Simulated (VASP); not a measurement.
The system is TlCl.

```
Tl Cl
1.0
     0.00000    3.21955    3.21955
     3.21955    0.00000    3.21955
     3.21955    3.21955    0.00000
Tl Cl
1 1
Direct
  0.00000 0.00000 0.00000
  0.50000 0.50000 0.50000
```

The cell comes from a database or a generator and needn't be the stable form of this composition.

Base run:

| Property | Result |
| --- | --- |
| Program | VASP 6.6.1 |
| Functional | SCAN |
| Potentials or basis | VASP PAW PBE potentials, release 64 (Tl_d, Cl) |
| Cutoff | 520 eV |
| k mesh | 7 × 7 × 7 |
| Occupations | fermi-dirac, width 0.05 eV |
| Spin | no spin polarisation |

Its results: band gap on the k mesh 2.98 eV, direct; pressure -0.4 GPa.

Task: The run is repeated on the same cell with these changes: functional from SCAN to RPBE. What comes out?

Result: Band gap on the k mesh 2.92 eV, direct; pressure 2.6 GPa.

Caveats: the PAW data sets were made with another functional, which shifts forces and pressure a little; spin-orbit coupling is left out, which as a rule narrows the gap of such compounds by several tenths of an eV; the mesh misses the band edges, which the band path finds closer together.

Wall times with 2 atoms in the input: RPBE band structure, 53 s; SCAN band structure, 3.4 min. They ran on one MPI rank of Intel Xeon 6975P-C (Granite Rapids). Launch command: `mpirun -np 1 vasp_std > vasp.out`. Each time covers all that its run computed. The hosts were shared, so the times are rough.
